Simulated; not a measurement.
# ScAl2 (Fd-3m)

Theory: DFT PBE, scalar-relativistic, plane waves, PAW.

Cutoff 420 eV; k points 8×8×8 on the computed 6-atom cell (Γ-centred); Gaussian smearing, width 0.10 eV; no spin polarisation.

The structure is relaxed at this level of theory with its symmetry kept. Whether it is the stable form of this composition wasn't checked.

```yaml
crystal:
  lattice:
    - [0.00000, 3.79330, 3.79330]
    - [3.79330, 0.00000, 3.79330]
    - [3.79330, 3.79330, 0.00000]
  atoms:
    - { symbol: Sc, position: [0.50000, 0.50000, 0.50000] }
    - { symbol: Sc, position: [0.75000, 0.75000, 0.75000] }
    - { symbol: Al, position: [0.12500, 0.12500, 0.12500] }
    - { symbol: Al, position: [0.62500, 0.12500, 0.12500] }
    - { symbol: Al, position: [0.12500, 0.62500, 0.12500] }
    - { symbol: Al, position: [0.12500, 0.12500, 0.62500] }
```

| Property | Result |
| --- | --- |
| Space group | Fd-3m (No. 227) |
| Volume per atom | 18.19 Å³ |
| Formation energy from the elements' standard states (uncorrected) | -0.481 eV/atom |
| Kohn–Sham band gap | none (metal) |
| Density of states at the Fermi level | 3.66 states/eV per cell |
| Löwdin character within 0.5 eV of the Fermi level | Sc 3d 62 %, Al 3p 25 % |
| Bader charges (e) | Sc (2 in the cell) 1.24, Al (4 in the cell) -0.62 |

Cost: 3 timed runs behind this needed 1.9 to 53 s of wall time each, on one thread of Intel Xeon Platinum 8375C (Ice Lake), where recorded. For example: PBE single point, 53 s. Launch command of the longest: `dft run input.yaml --threads 1 --pin off --max-ram 2560MiB --backend cpu --events-out ev --progress --plain --runs-dir out`. Some hosts were shared, and the program was a development build.
